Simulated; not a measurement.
**CaO2 under changes of volume**

One of the cells (12.042 Å³/atom); the others are scaled copies at fixed shape and fractional positions:

```
Ca O
1.0
    -1.64012    1.64012    3.35757
     1.64012   -1.64012    3.35757
     1.64012    1.64012   -3.35757
Ca O
1 2
Direct
  0.50000 0.50000 0.00000
  0.11205 0.11205 0.00000
  0.88795 0.88795 0.00000
```

The cell comes from a database or a generator and needn't be the stable form of this composition.

| Quantity | Value |
| --- | --- |
| Program | unnamed code |
| Functional | PBE |
| Potentials or basis | built-in PAW |
| Cutoff | 420 eV (not typed: the program's choice for these potentials) |
| k mesh | 11 × 11 × 11 |
| Occupations | fermi-dirac, width 0.05 eV |
| Spin | no spin polarisation |

```csv
volume (Å³/atom),energy over the lowest point (meV/atom),pressure (GPa),gap on the mesh (eV),largest force (eV/Å)
11.320,30.94,10.5,3.07,0.565
11.561,17.34,7.6,3.11,0.338
11.802,7.91,5.0,3.03,0.127
12.042,?,?,?,?
12.283,0.00,0.4,2.84,0.256
12.524,0.84,-1.5,2.75,0.429
12.765,4.40,-3.2,2.66,0.591
```

Task: What does the run at 12.042 Å³/atom give?

Result: Energy over the lowest point 2.25 meV/atom; pressure 2.6 GPa; gap on the mesh 2.93 eV; largest force 0.071 eV/Å.

Worked out: A Birch-Murnaghan fit of order 3 (a polynomial in V^(-2/3)) to the other rows has its minimum at 12.34 Å³/atom with B0 = V·E''(V) = 102 GPa and B' = 4.2 at fixed shape and positions, which overstates the stiffness. It gives 2.28 meV/atom at 12.042 Å³/atom, against the run's 2.25, and -dE/dV = 2.6 GPa, against 2.6. A parabola through the other rows of the gap, of slope -3.89 eV per unit of ln V there, gives 2.95 eV, against the run's 2.93.

Energies are extrapolated to zero smearing.

Caveats: odd divisions of the mesh miss points on the zone boundary, where band edges often lie, so the gap on the mesh can be too wide.

A mesh can miss the band edges.

Cost: 7 timed runs behind this (PBE single point; inputs of 3 atoms) needed 1.9 to 2.5 s of wall time each (median 2 s), on 2 threads of Arm Neoverse V1. Launch command: `dft run input.yaml --threads 2 --pin off --max-ram 5120MiB --backend cpu --events-out ev --progress --plain --runs-dir out`. The hosts were shared with other jobs. The program was a development build.
